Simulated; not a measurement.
Wanted: the native input for a run.

| Item | Value |
| --- | --- |
| Task | single point |
| Functional | PBE |
| Potentials or basis | built-in PAW |
| Cutoff | 420 eV (not typed: the program's choice for these potentials) |
| k mesh | 8 × 8 × 4 |
| Occupations | gaussian, width 0.013 eV |
| Spin | collinear spin, ferromagnetic start |
| Starting moments | [0.0, 4.0, 4.0, 0.0, 0.0] μB |

The system is SrMn2P2.

```
CELL_PARAMETERS angstrom
3.85173 0.00000 0.00000
-1.92586 3.33569 0.00000
0.00000 0.00000 7.12575
ATOMIC_POSITIONS crystal
Sr 0.00000 0.00000 0.00000
Mn 0.33333 0.66667 0.61223
Mn 0.66667 0.33333 0.38777
P 0.33333 0.66667 0.29406
P 0.66667 0.33333 0.70594
```

The cell is a database's computed one.

These files were run (other wordings do the same):

input.yaml

```yaml
crystal:
  lattice:
    - [3.8517263772, 0.0, 0.0]
    - [-1.9258631886, 3.3356928911, 0.0]
    - [0.0, 0.0, 7.125747]
  atoms:
    - { symbol: Sr, position: [0.0, 0.0, 0.0] }
    - { symbol: Mn, position: [0.3333333333, 0.6666666667, 0.612226], spin: 4.0 }
    - { symbol: Mn, position: [0.6666666667, 0.3333333333, 0.387774], spin: 4.0 }
    - { symbol: P, position: [0.3333333333, 0.6666666667, 0.294059] }
    - { symbol: P, position: [0.6666666667, 0.3333333333, 0.705941] }
hamiltonian:
  xc: pbe
  pseudopotentials: { kind: paw }
magnetization:
  spin_polarized: true
kpoints:
  mp_grid: { grid: [8, 8, 4] }
scf:
  occupations: { method: gaussian, width: 0.013 }
output:
  forces: true
  stress: true
  eigenvalues: true
```

Potentials or basis: built-in PAW.

Launch:

```console
$ dft run input.yaml --threads 2 --pin off --max-ram 5632MiB --backend cpu --events-out ev --progress --plain --runs-dir out
```

Results of the run:

```
Pressure               : -0.4 GPa
Largest force          : 0.077 eV/Å
Band gap on the k mesh : none (metal or under the smearing width)
Net moment             : 4.18 μB per cell
Absolute moment        : 4.74 μB per cell
Site moments           : Sr +0.00; Mn +1.99; P -0.09 μB
```

Caveat: only a ferromagnetic start was run, and an antiferromagnetic order may lie lower in energy.

Run time: 9.7 s on 2 threads of Intel(R) Xeon(R) Platinum 8175M CPU @ 2.50GHz (Skylake/Cascade Lake) (shared host), peak memory 0.53 GiB.
